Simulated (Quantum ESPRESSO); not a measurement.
NaTiO2:

```
CELL_PARAMETERS angstrom
1.50659 0.86983 5.39905
-1.50659 0.86983 5.39905
0.00000 -1.73966 5.39905
ATOMIC_POSITIONS crystal
Ti 0.50000 0.50000 0.50000
Na 0.00000 0.00000 0.00000
O 0.23620 0.23620 0.23620
O 0.76380 0.76380 0.76380
```

The cell comes from a database or a generator and needn't be the stable form of this composition.

```yaml
Program: Quantum ESPRESSO 7.5
Task: single point
Functional: PBEsol
Potentials_or_basis: GBRV 1.5 PBEsol
Cutoff: 612 eV
Density_cutoff: 4898 eV
k_mesh: 10 × 10 × 10
Occupations: fermi-dirac, width 0.05 eV
Spin: no spin polarisation
```

On this cell: pressure -3.3 GPa; largest force 0.053 eV/Å; band gap on the k mesh none (metal or under the smearing width).

The same run follows on a disturbed copy (atoms moved at random, drawn with an rms of 0.05 Å):

```
Ti Na O
1.0
     1.50659    0.86983    5.39905
    -1.50659    0.86983    5.39905
     0.00000   -1.73966    5.39905
Ti Na O
1 1 2
Direct
  0.50976 0.48211 0.51664
  0.98508 0.01551 0.00173
  0.23420 0.22898 0.25442
  0.78038 0.74909 0.76556
```

What does the disturbed cell give?

The energy (extrapolated to zero smearing) moves by +6.2 meV/atom; pressure -4.1 GPa; largest force 0.491 eV/Å; band gap on the k mesh none (metal or under the smearing width).

Forces on the atoms (eV/Å):
```
Ti  -0.134  0.106 -0.414
Na   0.204 -0.072  0.197
O    0.098  0.106 -0.222
O   -0.168 -0.140  0.439
```

Stress tensor (GPa, compression positive):
```
-6.21  0.27  0.71
 0.27 -6.54  0.65
 0.71  0.65  0.58
```

Caveats: an odd number of electrons without spin polarisation forces a metal; a magnetic or distorted state may lie lower; semilocal functionals often make such compounds metallic where correlation or magnetic order opens a gap, which also shifts bond lengths.

Time and hardware: of two timed runs behind this (PBEsol single point; inputs of 4 atoms), the shorter took 75 s of wall time and the longer 5.3 min, on 2 MPI ranks of Arm Neoverse V2. Launch command of the longer: `OMP_NUM_THREADS=1 mpirun -n 2 pw.x -nk 2 -in pw.in > pw.out`. The hosts were shared with other jobs.
